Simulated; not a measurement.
What moves the pressure of Pd?

```yaml
crystal:
  lattice:
    - [0.00000, 1.94490, 1.94490]
    - [1.94490, 0.00000, 1.94490]
    - [1.94490, 1.94490, 0.00000]
  atoms:
    - { symbol: Pd, position: [0.00000, 0.00000, 0.00000] }
```

Conventional cell: a = 3.890 Å, b = 3.890 Å, c = 3.890 Å, α = 90.00°, β = 90.00°, γ = 90.00°. Around Pd (atom 1) lie 12 Pd at 2.75 Å.

The geometry is COD entry 9008478, unchecked; take it as a test cell.

Spin polarisation is left out, and whether a magnetic state lies lower isn't shown here.

All numbers below come from DFT, PBE, all-electron LAPW, scalar-relativistic.

Numerical set-up: a Γ-centred 18×18×18 k mesh, Fermi–Dirac smearing of 0.05 eV, basis error target 0.25 meV/atom, no spin polarisation.

In this reference run the pressure is 7.5 GPa (positive in compression). Each change below is made alone, on the same k mesh, with fractional coordinates held unless an atom is moved; x, y and z are the Cartesian axes.

Q: Order the changes by the shift of the pressure, most negative first.
A. equal xy, yz and zx engineering shear strains of +2 %
B. volume scaled by 0.99
C. equal xy, yz and zx engineering shear strains of +3 %
D. no relativity
E. functional r2scan
F. functional pbesol

A: F (-9.8 GPa), E (-4.8 GPa), A (+0.2 GPa), C (+0.6 GPa), B (+2.2 GPa), D (+9.5 GPa).

Run times: 7 timed runs behind this took 14 to 43 s of wall time each (median 24 s), on one thread of Arm Neoverse V1 or Intel Xeon Platinum 8488C (Sapphire Rapids), where recorded. Launch command of the longest: `dft run input.yaml --threads 1 --pin off --max-ram 3072MiB --backend cpu --events-out ev --progress --plain --runs-dir out`. Some hosts were shared with other jobs. The program was a development build.
